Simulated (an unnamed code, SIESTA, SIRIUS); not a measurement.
**Equation of state of RuSi under PBEsol**

```xyz
2
Lattice="2.9161 0.0000 0.0000 0.0000 2.9161 0.0000 0.0000 0.0000 2.9161" Properties=species:S:1:pos:R:3 pbc="T T T"
Ru    0.0000    0.0000    0.0000
Si    1.4581    1.4581    1.4581
```

The cell comes from a database or a generator and needn't be the stable form of this composition.

The cell was scaled at fixed shape and fractions and run with SIESTA, files PseudoDojo sr-pbesol-0.4.1-standard, DZP (energy shift 0.003 Ry; two zetas on semicore shells); PBEsol, k mesh 9 × 9 × 9 on the cell of 2 atoms, fermi-dirac occupations of 0.05 eV, no spin polarisation, no spin-orbit coupling. Energies are those that the program minimises, any entropy of the smearing included. For a metal such a mesh isn't converged to the digits shown.

```csv
V (Å³/atom),energy over the lowest row (meV/atom)
11.6551,48.89
11.9031,22.40
12.1511,6.47
12.3990,0.00
12.6470,?
12.8950,12.09
13.1430,28.88
```

Fit the third-order Birch-Murnaghan form, give V0, B0 and B′, and predict the energy left open.

With y = (V0/V)^(2/3), E = E0 + (9 V0 B0/16) [(y - 1)³ B′ + (y - 1)² (6 - 4y)]. Least squares through the rows shown give V0 = 12.4572 Å³/atom, E0 = -0.19 meV, B0 = 271.2 GPa (1 eV/Å³ = 160.218 GPa) and B′ = 4.24, with a largest miss of 0.04 meV. At V = 12.6470 the form with these constants gives 2.19 meV; the run gave 2.25 meV an atom. Other set-ups at this level, from all their volumes (Å³/atom, GPa): unnamed code, all-electron LAPW, scalar-relativistic: V0 12.334, B0 278.5; SIRIUS, PseudoDojo 0.4.1 PBEsol standard (scalar relativistic): V0 12.343, B0 278.3.

Wall-clock times with 2 atoms in the input: PBEsol equation of state in the unnamed code, 1.8 min on one thread of Intel Xeon at 2.5 GHz (Skylake/Cascade Lake). Each time covers all that its run computed. The hosts were shared with other jobs. The unnamed code was a development build.
